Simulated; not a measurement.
The system is TiClO.

```
Ti Cl O
1.0
     3.38000    0.00000    0.00000
     0.00000    3.79000    0.00000
     0.00000    0.00000    8.03000
Ti Cl O
2 2 2
Cartesian
  1.6900 0.0000 7.0503
  0.0000 1.8950 0.9797
  0.0000 0.0000 5.4604
  1.6900 1.8950 2.5696
  0.0000 0.0000 0.5220
  1.6900 1.8950 7.5080
```

* Program: an electronic-structure code
* Task: relaxation of cell and atoms
* Functional: PBEsol
* Dispersion: D4
* Potentials or basis: built-in PAW
* Cutoff: 420 eV (not typed: the program's choice for these potentials)
* k mesh: 8 × 7 × 4
* Occupations: fermi-dirac, width 0.05 eV
* Spin: no spin polarisation

At the start: volume 17.14 Å³/atom.

Task: Where does the relaxation end?

Result: It ends after 14 steps and the volume is 15.64 Å³/atom (-8.8 %); space group Pmmn (No. 59, to 0.05 Å).

Step by step:
```
step  energy change (eV)  largest force (eV/Å)  volume (Å³)
   1              0.0000                1.8443       102.87
   2             -0.3672                0.5480        97.85
   3             -0.4532                0.3458        95.03
   4             -0.5125                0.2929        95.86
   5             -0.6129                0.6451        97.90
   6             -0.6728                0.5903        96.59
   7             -0.7077                0.1994        94.66
   8             -0.7168                0.0472        94.11
   9             -0.7172                0.0139        94.44
  10             -0.7171                0.0018        94.49
  11             -0.7122                0.0023        94.49
  12             -0.7133                0.0056        94.02
  13             -0.7137                0.0019        93.85
  14             -0.7126                0.0019        93.85
```

Final structure:
```xyz
6
Lattice="3.1950 0.0000 0.0000 0.0000 3.9428 0.0000 0.0000 0.0000 7.4503" Properties=species:S:1:pos:R:3 pbc="T T T"
Ti    1.5975    0.0000    6.7528
Ti    0.0000    1.9714    0.6975
Cl    0.0000    0.0000    4.9844
Cl    1.5975    1.9714    2.4659
O     0.0000    0.0000    0.6214
O     1.5975    1.9714    6.8289
```

Caveat: the plane-wave basis is chosen anew once the cell has moved, so the energies of steps on either side of that aren't comparable; the PAW data sets come from PBE, with cores solved anew for the run's functional, which leaves a small shift of forces and pressure.

Timing: the PBEsol+D4 cell relaxation behind this (6 atoms in its input) took 69 s on 2 threads of Arm Neoverse V2, with a peak memory of 0.48 GiB. The command was `dft run input.yaml --threads 2 --pin off --max-ram 5120MiB --backend cpu --events-out ev --progress --plain --runs-dir out`. The host was shared with other jobs. The program was a development build.
